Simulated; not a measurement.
# Ba on a Ni site in LaGa2Ni

Computed with a plane-wave PAW code (scalar-relativistic, PAW set soft_2): PBEsol, no spin polarisation, 420 eV cutoff, k-mesh 4×4×3 shifted by half a step.

The relaxed host crystal (no gap at this level of theory):

```xyz
8
Lattice="2.1026 -8.7321 0.0000 2.1026 8.7321 0.0000 0.0000 0.0000 4.1792" Properties=species:S:1:pos:R:3 pbc="T T T"
Ga    2.1026    0.0000    0.0000
Ga    0.0000    0.0000    2.0896
Ga    2.1026    3.6504    2.0896
Ga    2.1026   -3.6504    2.0896
La    2.1026    6.2763    0.0000
La    2.1026   -6.2763    0.0000
Ni    2.1026    1.2534    2.0896
Ni    2.1026   -1.2534    2.0896
```

Supercell of 16 atoms, rows of the matrix [[1,1,-1],[1,1,1],[1,0,0]] times the cell vectors; Ba on a Ni site at (0.428, 0.572, 0.500) in fractions of the cell above. Atoms are relaxed at the host's cell. The cell loses 1 of its 4 Ni, so this is a heavily doped crystal.

Distances from the Ba atom (Å), by shell of the perfect crystal:

```csv
shell,perfect crystal,"relaxed, charge 0"
5 Ga,2.43 (2.40 to 2.45),2.84 (2.68 to 2.89)
1 Ni,2.51,2.85
```

```csv
charge,gap of the cell on the mesh (eV)
0,0.00
```

No formation energy is given, since most atoms moved, so the host may distort by itself.

Caveats: a metal with Cr, Mn, Fe, Co or Ni was run without spin, and may be magnetic; most atoms moved far, the host may distort by itself; small supercell, so energies and levels can be off by tenths of an eV; the atoms kept the symmetry of the start, so a distorted state could lie lower.

Wall time of the runs, where recorded: PBEsol single point (16 atoms), 4.5 s; PBEsol cell relaxation (8 atoms), 34 s; PBEsol relaxation (16 atoms), 49 s. They ran on 8 threads of Intel Xeon 6975P-C (Granite Rapids). Launch command: `dft run input.yaml --threads 8 --pin off --max-ram 14336MiB --backend cpu --events-out ev --progress --plain --runs-dir out`. Each time covers all that its run computed. The machines were shared, and the program was a development build.
